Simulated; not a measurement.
# ZnSnO3: Si on a Sn site

Method: DFT PBE, scalar-relativistic, plane waves, PAW. (420 eV cutoff, 2×2×2 k-mesh, shifted by half a step, Gaussian smearing of 0.01 eV, collinear spin in charge +1, -1 alone)

Host crystal, relaxed:

```xyz
10
Lattice="2.6858 1.5507 4.7594 -2.6858 1.5507 4.7594 0.0000 -3.1013 4.7594" Properties=species:S:1:pos:R:3 pbc="T T T"
Zn    0.0000    0.0000    5.2309
Zn    0.0000    0.0000    9.0472
Sn    0.0000    0.0000    2.1441
Sn    0.0000    0.0000   12.1340
O    -1.0607   -1.5872    5.9768
O     1.9049   -0.1250    5.9768
O    -0.8442    1.7121    5.9768
O     1.0607    1.5872    8.3013
O     0.8442   -1.7121    8.3013
O    -1.9049    0.1250    8.3013
```

Supercell of 40 atoms, rows in host cell vectors: -1 -1 1; -1 1 -1; 1 -1 -1. Atoms relax at the host's cell, keeping the symmetry that the supercell leaves at the site. The cell is small, so energies carry finite-size errors of tenths of an eV. The host's Kohn–Sham gap is 1.32 eV. Atoms are taken from and returned to the elements' standard states. Charged cells are corrected for image charges with the computed static dielectric tensor (mean 16.6) and aligned with the host's potential at far atoms (alignment terms reach 0.50 eV; the program doubts the alignment in some charges, where it is up to 0.50 eV). No band-filling term is added, and the Fermi level counts from the host's valence band top.

Defect: Si on a Sn site at (0.150, 0.150, 0.150) of the host cell.

What is the formation energy of the neutral defect?

-2.48 eV.

Does the neutral defect carry a moment, and how do its surroundings relax?

The neutral run had no spin polarisation, so a moment wasn't tested. The nearest neighbours before are 3 O at 2.07 Å, 3 O at 2.14 Å; after relaxation the atoms near the site are 3 O at 1.80 Å, 3 O at 1.91 Å, 1 Zn at 2.93 Å; the largest move is 0.36 Å.

Charges +1, 0, -1 were computed. Which is stable where in the gap?

Among the charges computed the stable one is 0 at the valence band top and stays so across the gap. In charge +1, -1 the extra carrier would gain by moving to a band edge of the host, so it isn't bound in the gap. In charge -1 the cell has partly filled bands: a level of the defect may be part filled, the carrier may sit in the host's bands, or levels may cross between the k points, so transitions that involve it are doubtful. Levels between neighbouring charges: (+1/0) -0.06 eV, (0/-1) 2.76 eV.

Run times: 8 of the runs behind this (inputs of 2 to 40 atoms) took 1.4 s to 3.7 min of wall time each (median 25 s), on 1 to 4 threads of Arm Neoverse V1 or Intel Xeon Platinum 8488C (Sapphire Rapids), where recorded. Of these: PBE single point, 3.1 s on 4 threads; PBE relaxation (3 runs), 1.8 to 3.7 min each on 4 threads. Launch command of the longest: `dft run input.yaml --threads 4 --pin off --max-ram 10240MiB --backend cpu --events-out ev --progress --plain --runs-dir out`. This isn't a like-for-like benchmark. Some machines were shared with other jobs. The program was a development build.
